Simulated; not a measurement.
## Structures of In$_{3}$GaN$_{4}$: which is lowest?

Plane-wave DFT with scalar-relativistic PAW potentials, cutoff 420 eV, Γ-centred meshes chosen by cell and gap, Gaussian smearing with energies taken to zero width. Every cell was relaxed (cell and atoms) in a run of its own, within the symmetry of its start. Functional: PBEsol.

Relaxed structures (starts from databases or built by putting these elements on another compound's sites):
A. Pm, 8 atoms in the computed cell, a = 5.584 Å, b = 3.439 Å, c = 5.989 Å, β = 90.1°; sites (symmetry × multiplicity) In m × 1 + m × 1 + m × 1, Ga m × 1, N m × 1 + m × 1 + m × 1 + m × 1; start: built
B. P3m1, 8 atoms in the computed cell, a = 3.447 Å, c = 11.235 Å; sites (symmetry × multiplicity) In 3m. × 1 + 3m. × 1 + 3m. × 1, Ga 3m. × 1, N 3m. × 1 + 3m. × 1 + 3m. × 1 + 3m. × 1; start: database
C. P6_3mc, 16 atoms in the computed cell, a = 6.890 Å, c = 5.585 Å; sites (symmetry × multiplicity) In .m. × 6, Ga 3m. × 2, N .m. × 6 + 3m. × 2; start: database

Task: Rank them by energy. Could pressure change the order?

Result:
```csv
structure,group,E − E(lowest) (meV/atom),V (Å³/atom),gap on mesh (eV)
C,P6_3mc,0.0,14.35,0.09
A,Pm,16.8,14.37,0.00
B,P3m1,36,14.45,0.00
```

C is lowest, 17 meV/atom under A. The two lowest differ in volume by under 3 %, too little for a first-order estimate of what pressure does to that pair (other pairs aren't weighed here); with rigid cells even 3 % in favour of the higher one would need about 6 GPa. Other structures may lie lower than all of these, and vibrations aren't counted.

Timing: 3 timed runs behind this (PBEsol cell relaxation; inputs of 8 to 16 atoms) needed 13 s to 2 min of wall time each, on 2 to 4 threads of AMD EPYC 9R45 (Zen 5) or Intel Xeon Platinum 8488C (Sapphire Rapids). Launch command of the longest: `dft run input.yaml --threads 2 --pin off --max-ram 5120MiB --backend cpu --events-out ev --progress --plain --runs-dir out`. The hosts were shared, and the program was a development build.
